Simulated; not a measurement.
**CsAu under changes of volume**

One of the cells (38.600 Å³/atom); the others are scaled copies at fixed shape and fractional positions:

```xyz
2
Lattice="4.2580 0.0000 0.0000 0.0000 4.2580 0.0000 0.0000 0.0000 4.2580" Properties=species:S:1:pos:R:3 pbc="T T T"
Au    0.0000    0.0000    0.0000
Cs    2.1290    2.1290    2.1290
```

- Program: an electronic-structure code
- Functional: PBE
- Potentials or basis: built-in PAW
- Cutoff: 420 eV (not typed: the program's choice for these potentials)
- k mesh: 6 × 6 × 6
- Occupations: fermi-dirac, width 0.05 eV
- Spin: no spin polarisation

```tsv
volume (Å³/atom)	energy over the lowest point (meV/atom)	pressure (GPa)	gap on the mesh (eV)
36.284	30.22	2.1	0.88
37.056	21.28	1.7	0.91
37.828	14.13	1.3	0.94
38.600	8.59	1.0	0.97
39.372	?	?	?
40.144	1.67	0.5	1.03
40.916	0.00	0.2	1.05
```

Question: What does the run at 39.372 Å³/atom give?

Answer: Energy over the lowest point 4.49 meV/atom; pressure 0.7 GPa; gap on the mesh 1.00 eV.

Worked out: A Birch-Murnaghan fit of order 3 (a polynomial in V^(-2/3)) to the other rows has its minimum at 41.82 Å³/atom, just outside them, with B0 = V·E''(V) = 10.2 GPa and B' = 4.9. It gives 4.49 meV/atom at 39.372 Å³/atom, against the run's 4.49, and -dE/dV = 0.7 GPa, against 0.7. A straight line through the other rows of the gap, of slope 1.44 eV per unit of ln V, gives 1.00 eV, against the run's 1.00.

Energies are extrapolated to zero smearing.

Caveats: spin-orbit coupling is left out, which moves the levels of the heavy elements.

A mesh can miss the band edges.

Run times: 7 timed runs behind this (PBE single point; inputs of 2 atoms) took 1 to 1.4 s of wall time each (median 1.1 s), on 2 threads of Arm Neoverse V1. Launch command: `dft run input.yaml --threads 2 --pin off --max-ram 5120MiB --backend cpu --events-out ev --progress --plain --runs-dir out`. The hosts were shared with other jobs. The program was a development build.
